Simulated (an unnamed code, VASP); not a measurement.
**InP: VASP beside the unnamed code**

```
In P
1.0
    -0.01465    2.93050    2.93050
     2.93050   -0.01465    2.93050
     2.91585    2.91585    0.00000
In P
1 1
Direct
  0.00000 0.00000 0.00000
  0.75000 0.75000 0.75000
```

Change from the starting cell: strain -0.0100 x Voigt [0, 0, 0, 0, 0, 1], atoms carried along.

Alike in both runs: task single point; functional PBE; k mesh 8 × 8 × 8; occupations gaussian, width 0.05 eV; no spin polarisation.

|  | VASP | unnamed code |
| --- | --- | --- |
| version | VASP 6.6.1 | unnamed code |
| potentials or method | VASP PAW PBE potentials, release 64 (In_d, P) | scalar-relativistic, plane waves, PAW |
| plane-wave cutoff (eV) | 520 | 420 |
| valence electrons in the cell | 18 | 18 |

The unnamed code gave:

- gap on the k mesh at the Fermi level (eV): 0.70
- least direct gap on the mesh (eV): 0.70
- pressure (GPa): 3.3
- largest component of the traceless stress (GPa): 0.72
- rms of the force components (eV/Å): 0.051

Q: Which values does VASP return?

A: gap on the k mesh at the Fermi level (eV): 0.70; least direct gap on the mesh (eV): 0.70; pressure (GPa): 3.3; largest component of the traceless stress (GPa): 0.72; rms of the force components (eV/Å): 0.050.

Atom by atom the forces differ by 0.001 eV/Å (rms over components).

Caveats: spin-orbit coupling is left out, which moves the levels of the heavy elements.

How long it took:

- unnamed code: 9.8 s of wall time on 1 thread of an Arm Neoverse V1, started by `dft run input.yaml --threads 1 --pin off --max-ram 2560MiB --backend cpu --events-out ev --progress --plain --runs-dir out`.

Each run was timed once on a shared host, so it is rough. A run may also have computed things that aren't shown. The unnamed code was a development build. These times show the scale of the cost.
